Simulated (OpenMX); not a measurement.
Ga2O3 under changes of volume

One of the cells (9.604 Å³/atom); the others are scaled copies at fixed shape and fractional positions:

```
Ga O
1.0
     2.31792    1.25813    4.47427
    -2.55099    1.42870    4.54915
     0.03118   -3.00436    4.61371
Ga O
4 6
Direct
  0.35532 0.35765 0.35486
  0.14258 0.14427 0.14809
  0.64685 0.64193 0.64522
  0.85929 0.85231 0.85450
  0.55159 0.94818 0.25058
  0.24989 0.55250 0.94857
  0.94469 0.25449 0.54970
  0.44761 0.05485 0.74695
  0.74922 0.44350 0.05594
  0.05295 0.75033 0.44558
```

- Program: OpenMX 3.8.5
- Functional: LDA
- Potentials or basis: OpenMX 2013 LDA set, Ga7.0-s3p2d2, O6.0-s2p2d1, fixed grid of 54 × 56 × 56 points
- k mesh: 7 × 7 × 7
- Occupations: fermi-dirac, width 0.05 eV
- Spin: no spin polarisation

```tsv
volume (Å³/atom)	energy over the lowest point (meV/atom)	gap on the mesh (eV)	largest force (eV/Å)
9.027	?	?	?
9.219	17.17	3.06	1.133
9.412	5.44	2.83	1.035
9.604	0.00	2.61	0.970
9.796	0.20	2.40	0.950
9.988	5.42	2.20	0.866
10.180	15.13	2.01	0.799
```

Problem. What does the run at 9.027 Å³/atom give?

Solution. Energy over the lowest point 35.87 meV/atom; gap on the mesh 3.30 eV; largest force 1.164 eV/Å.

Worked out: A Birch-Murnaghan fit of order 3 (a polynomial in V^(-2/3)) to the other rows has its minimum at 9.69 Å³/atom with B0 = V·E''(V) = 224 GPa and B' = 4.5 at fixed shape and positions, which overstates the stiffness. It gives 35.86 meV/atom at 9.027 Å³/atom, against the run's 35.87. A straight line through the other rows of the gap, of slope -10.6 eV per unit of ln V, extrapolates to 3.27 eV, against the run's 3.30.

Energies are extrapolated to zero smearing.

Caveats: the basis has few d functions beyond the semicore shells, which can make volumes several per cent too large; an odd mesh through Γ misses points on the zone boundary, where band edges often lie; the basis of atomic orbitals isn't converged, which shifts pressures, moduli and gaps; forces of over 1 eV/Å show positions far from the minimum, so gaps and moduli don't describe the material at rest (some runs). Spin-orbit coupling on Ga is left out.

Time and hardware: 7 timed runs behind this (LDA single point; inputs of 10 atoms) needed 11 to 12 min of wall time each (median 11 min), on one thread of Arm Neoverse V1. Launch command: `openmx Ga2O3.dat -nt 1 > Ga2O3.std`. The hosts were shared, so the times are rough.
